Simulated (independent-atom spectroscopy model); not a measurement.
k-ratios are calculated against notional pure-element standards by Monte Carlo with 8000 tracks; absorption is included, secondary fluorescence is not, and H to Be give no line.

Q: At 20 keV and take-off angle 40° a compound of density 2.867 g/cm³ gives the k-ratios Rb Lα 0.831, S Kα 0.0897. It holds only these elements. What is its simplest formula?

A: The composition follows by iterating the matrix correction: Rb₂S, with mass fractions Rb 84.2 %, S 15.8 %. The matrix corrections, mass fraction over k-ratio, are Rb 1.01, S 1.76; the escaping fractions of the generated X-rays are Rb 0.70, S 0.44.

Run: 1.0 s of CPU time on 1 thread of Intel(R) Xeon(R) Processor @ 2.60GHz (shared host), peak memory 0.87 GiB. The time includes the standards where they had not yet been cached.
